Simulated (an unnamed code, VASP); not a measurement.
# Cross-check of Sn18O35 (V_O2) between VASP and the unnamed code, part 3 of 3

Aim: how closely do two programs agree when they are given the same cell, functional and k mesh? Of the first pair: The structure shown is the start of the unnamed-code relaxation below; VASP solves that cell, so the two are compared at the walk's first step.

VASP 6.6.1 and the unnamed code.

So far. Step 3 (VASP: single point, r2SCAN, start cell, pair 1): The run ends at a pressure of 2.42 GPa, with forces up to 2.1 eV/Å. Step 6 (VASP: single point, r2SCAN, relaxed atoms in a fixed …): The run ends at a pressure of 1.06 GPa, with forces up to 0.095 eV/Å.

**9. VASP: single point, r2SCAN, start cell, pair 3**

Level of this step: r2SCAN; plane waves and PAW (Sn_d, O) (VASP).

The same cell, functional and mesh now go to VASP, with its own data sets.

INCAR reads:

```
SYSTEM = Sn18O35
PREC = Accurate
ENCUT = 580
EDIFF = 1E-06
NELM = 120
ISMEAR = 0
SIGMA = 0.01
LREAL = Auto
ALGO = Normal
METAGGA = R2SCAN
LASPH = .TRUE.
NELECT = 460
NBANDS = 272
LORBIT = 11
LWAVE = .FALSE.
LCHARG = .FALSE.
ISIF = 2
ISYM = 0
GGA_COMPAT = .FALSE.
EFERMI = MIDGAP
LMIXTAU = .TRUE.
NCORE = 2
```

POSCAR reads:

```
Sn18O35
1.0
    9.5155030731      4.7577515366      0.0000000000
   -4.7577515366      4.7577515366      0.0000000000
    0.0000000000      0.0000000000      9.6020443945
Sn O
18 35
Direct
    0.0032312182      0.4986253797      0.1700117114
    0.3328055955      0.1706444022      0.1624271807
    0.6621531850      0.8340815270      0.1662489710
    0.9963165374      0.9939681592      0.0018719972
    0.3302656002      0.6676173207      0.0036995247
    0.6618913666      0.3295717150      0.0009972876
    0.0004295446      0.5058713795      0.4966534005
    0.3308215350      0.1627748585      0.5040906708
    0.6698520598      0.8305596253      0.5025579764
    0.9955418717      0.0005876025      0.3322102949
    0.3347113977      0.6621361601      0.3299216156
    0.6673044978      0.3409377282      0.3325570961
    0.0043273242      0.5014840830      0.8358232550
    0.3346471517      0.1670286886      0.8283168327
    0.6635798393      0.8375939705      0.8335500932
    0.0017658201      0.9969600486      0.6706809233
    0.3322175026      0.6723601773      0.6641073232
    0.6631060861      0.3366773123      0.6671302211
    0.9983263803      0.7981809553      0.1673541523
    0.3309916434      0.4659892352      0.1641220281
    0.6620593031      0.1350996008      0.1652737620
    0.9974942646      0.1932660122      0.1621862945
    0.3323664525      0.8579691412      0.1715194111
    0.6714016713      0.5317492196      0.1660358914
    0.2007496593      0.1028910392      0.9964494020
    0.5356769853      0.7614636814      0.0020659142
    0.8688562867      0.4413636674      0.9998392009
    0.1334779665      0.5707525875      0.0007577553
    0.4586749259      0.2269403222      0.9974798075
    0.7932338706      0.8936066334      0.0037385788
    0.9988409791      0.8110926566      0.4969157404
    0.3366608480      0.4792632225      0.4983703265
    0.6680883415      0.1341347193      0.4971599593
    0.9995326924      0.1953528523      0.5050720243
    0.3289654062      0.8579479828      0.4975783077
    0.6676965598      0.5212366908      0.4979737443
    0.2045110999      0.1000314952      0.3382681715
    0.5353355075      0.7612559502      0.3349722067
    0.8716766666      0.4430174598      0.3341040583
    0.1294705413      0.5603366029      0.3375290581
    0.4598410930      0.2343092792      0.3362653688
    0.7930445655      0.8980904041      0.3293324703
    0.0024422601      0.8116349296      0.8366059008
    0.3379702900      0.4747535293      0.8315042789
    0.6686180735      0.1456508033      0.8362651400
    0.9977107534      0.1867513803      0.8349720820
    0.3286465581      0.8564975077      0.8343851237
    0.6663294574      0.5232326617      0.8289544052
    0.2062774105      0.1011577275      0.6622775045
    0.8727986252      0.4305149153      0.6644508959
    0.1277911766      0.5701122290      0.6643473762
    0.4670959205      0.2342284287      0.6643033231
    0.8004261335      0.8981535291      0.6647275036
```

KPOINTS reads:

```
Points of the shifted mesh
1
Reciprocal
 0.2500000000  0.2500000000  0.2500000000 1
```

Potentials, in the order of the species: Sn_d and O (PBE family, release 64).

The run is started by

```
> mpirun -np 8 vasp_std
```

Numbers of over 12 decimals in the logs are rounded to 6 here.

What it wrote:

```text
[... set-up lines as in an earlier step ...]
 entering main loop
       N       E                     dE             d eps       ncg     rms          rms(c)
DAV:   1     0.102853827770E+05    0.10285E+05   -0.19022E+05   544   0.293E+03
DAV:   2     0.189483535829E+04   -0.83905E+04   -0.80313E+04   544   0.930E+02
DAV:   3    -0.572382509174E+03   -0.24672E+04   -0.23414E+04   568   0.371E+02
DAV:   4    -0.910470682689E+03   -0.33809E+03   -0.32981E+03   632   0.144E+02
DAV:   5    -0.927780145856E+03   -0.17309E+02   -0.17073E+02   640   0.321E+01BRMIX: very serious problems
 the old and the new charge density differ
 old charge density:   462.00000 new  460.00000
    0.458E+01
DAV:   6    -0.824212364395E+03    0.10357E+03   -0.12859E+02   816   0.722E+01    0.205E+01
DAV:   7    -0.768047581852E+03    0.56165E+02   -0.33143E+01   768   0.242E+01    0.103E+01
DAV:   8    -0.811183516839E+03   -0.43136E+02   -0.12240E+01   736   0.185E+01    0.503E+00
DAV:   9    -0.755064038885E+03    0.56119E+02   -0.72509E+00   688   0.109E+01    0.273E+00
[...]
DAV:  23    -0.762801224681E+03   -0.16112E-05   -0.11494E-06   408   0.470E-03    0.165E-03
DAV:  24    -0.762801225710E+03   -0.10286E-05   -0.39580E-07   320   0.292E-03    0.746E-04
DAV:  25    -0.762801225962E+03   -0.25271E-06   -0.19590E-07   296   0.191E-03
   1 F= -.76280123E+03 E0= -.76280123E+03  d E =0.000000E+00
```

Parts of OUTCAR (step 9):

```text
  Total      -20.3928878    -21.7343217    -13.7142698     -0.1620747      0.3168402     -0.5201622
  in kB      -50.1072804    -53.4033120    -33.6972756     -0.3982330      0.7785067     -1.2780883
  external PRESSURE =     -45.7359560 kB  Pullay stress =       0.0000000 kB

 POSITION                                       TOTAL-FORCE (eV/Angst)
 -----------------------------------------------------------------------------------
     -2.34159      2.38771      1.63246        -0.615861     -0.277368     -0.856105
      2.35493      2.39529      1.55963         0.298038     -1.377324      1.501061
      2.33237      7.11871      1.59633         0.875171      0.356318      0.514384
      4.75140      9.46928      0.01798         0.136415      0.144116      0.244706
     -0.03371      4.74768      0.03552         0.567349      0.125367     -0.175273
      4.73021      4.71713      0.00958         0.260966      1.170313      1.239119
     -2.40272      2.40885      4.76889         0.073500     -0.680902      1.347869
      2.37349      2.34841      4.84030        -0.115368      0.677074     -2.315552
      2.42238      7.13859      4.82558         0.947294      1.376835     -3.602615
      9.47029      4.73934      3.18990         0.479176      0.747693      0.157988
      0.03467      4.74275      3.16792        -0.637736     -0.471112      0.264841
      4.72764      4.79697      3.19323         0.579359     -1.128552     -1.398335
     -2.34476      2.40652      8.02561        -0.604949     -0.873351     -0.623095
      2.38966      2.38685      7.95354        -0.759034     -0.479874      1.061258
[...]
-----------------------------------------------------------------------------------
    total drift:                               -0.019413     -0.024908      0.024232

  FREE ENERGIE OF THE ION-ELECTRON SYSTEM (eV)
  ---------------------------------------------------
  free  energy   TOTEN  =      -762.8012259625 eV

  energy  without entropy=     -762.8012259625  energy(sigma->0) =     -762.80122596

[... 1 part as in an earlier step ...]

[... 1 further part left out ...]
[key lines of the parts left out:]
E-fermi :   5.6959
```

The cell is charged against a uniform background.

The run ends at a pressure of -4.57 GPa, with forces up to 4.0 eV/Å.

**10. Side by side**

Forces on 8 of the 53 atoms, those with the largest forces and the largest differences (eV/Å; atoms numbered as in POSCAR):

```tsv
atom	unnamed code x, y, z	VASP x, y, z
Sn8	-0.121, 0.636, -2.300	-0.115, 0.677, -2.316
Sn9	0.960, 1.425, -3.648	0.947, 1.377, -3.603
Sn15	2.286, 1.355, 2.893	2.279, 1.316, 2.813
Sn17	-1.944, -2.811, 0.173	-1.881, -2.773, 0.199
Sn18	2.647, 0.896, -0.859	2.737, 0.921, -0.892
O23	-0.165, 0.399, -0.638	-0.221, 0.458, -0.648
O36	-1.427, 1.078, 1.138	-1.460, 1.102, 1.161
O53	-2.279, -2.360, 0.608	-2.263, -2.346, 0.625
```

The forces differ by 28 meV/Å r.m.s., which is 3.0 % of the r.m.s. force of 0.911 eV/Å (both taken over all components). The cell carries a charge of +2 e against a uniform background, so its pressure also hangs on how the neutralising background is counted, and in a defect's cell a gap may be the spacing between its levels.

**11. Results**

```yaml
r_m_s_force_difference_single_point_r2scan_start_cell_pair_1: 4.8 % of the r.m.s. force
r_m_s_force_difference_single_point_r2scan_relaxed_atoms_in_a_fixed_cell_pair_2: 18 meV/Å
r_m_s_force_difference_single_point_r2scan_start_cell_pair_3: 3.0 % of the r.m.s. force
```

**Reading.** The r.m.s. force difference is 4.8 % of the r.m.s. force (single point, r2SCAN, start cell, pair 1), beyond the 3 % picked in this series as the mark of a large difference. What causes the difference of the single point, r2SCAN, start cell, pair 1 pair stays open here. What causes the difference of the single point, r2SCAN, relaxed atoms in a fixed cell, pair 2 pair stays open here. What causes the difference of the single point, r2SCAN, start cell, pair 3 pair stays open here. 1 further pair of this series is not shown here. Such differences can come from data sets, numerical settings and the points named under the comparisons, not from the functional's error against experiment.

[Lines on the potential files, build, host, timing and source positions are cut from VASP's logs without a mark.]

[Logs are printed without paths, hosts, clocks, repeated set-up lines and the standing remarks that a program may print on its own settings, such as how far it seeks lower states.]

[Hosts, paths, dates, database ids (printed as entryN), source tags and the programs' standing remarks are cut or masked in the printed files.]

[VASP runs that did not converge can be left out without a line of their own.]
